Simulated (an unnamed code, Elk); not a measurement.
**unnamed-code LAPW against Elk on Ca**

```
Ca
1.0
    -2.20520    2.20520    2.19611
     2.20520   -2.20520    2.19611
     2.20520    2.20520   -2.19611
Ca
1
Cartesian
  0.0000 0.0000 2.1961
```

Structure from Materials Project entry mp-21 (possibly hypothetical), not relaxed further.

Levels of theory: DFT, PBE, all-electron LAPW, scalar-relativistic (unnamed code); DFT, PBE, all-electron APW+lo, Dirac cores, scalar-relativistic bands (Elk 11.2.3 with local patches).

For LAPW: a Γ-centred 11×11×11 k mesh, Fermi–Dirac smearing of 0.03 eV, basis error target 0.5 meV/atom, no spin polarisation. Elk uses a Γ-centred 9×9×9 k mesh, Fermi–Dirac smearing of 0.0816 eV, R·Kmax = 8 on the mean sphere radius, lmax = 10; local orbitals for empty d or f shells were added to the species files.

Levels are in eV from the Fermi level of each run, named by the unnamed code's filling and matched by band index.

```csv
quantity,unnamed code,Elk,difference
"third level below zero at Γ (0.000, 0.000, 0.000)",-23.017,-23.011,+0.006
"highest filled level at Γ (0.000, 0.000, 0.000)",-4.043,-4.046,-0.003
"lowest empty level at Γ (0.000, 0.000, 0.000)",2.262,2.263,+0.001
"third level below zero at Z0 (-0.498, 0.502, 0.498)",-23.114,-23.109,+0.005
"lowest empty level at Z0 (-0.498, 0.502, 0.498)",0.060,0.059,-0.001
"third empty level at Z0 (-0.498, 0.502, 0.498)",3.846,3.845,-0.001
"third level below zero at Z (0.498, 0.498, -0.498)",-23.114,-23.109,+0.005
"lowest empty level at Z (0.498, 0.498, -0.498)",0.060,0.059,-0.001
"third empty level at Z (0.498, 0.498, -0.498)",3.846,3.845,-0.001
```

(1) How closely do the listed levels (all under 8 eV) agree, and where least?

Answers

(1) On average within 3 meV; the largest difference is 6 meV, for the third level below zero at Γ (0.000, 0.000, 0.000). Mesh, smearing or basis can differ between the runs, so the differences give a measure of numerical error and don't rank the programs.

Wall-clock: unnamed code, 4.8 s on one thread (processor not recorded). Time covers all that its run computed. Some hosts were shared, so times are rough. The unnamed code was a development build.
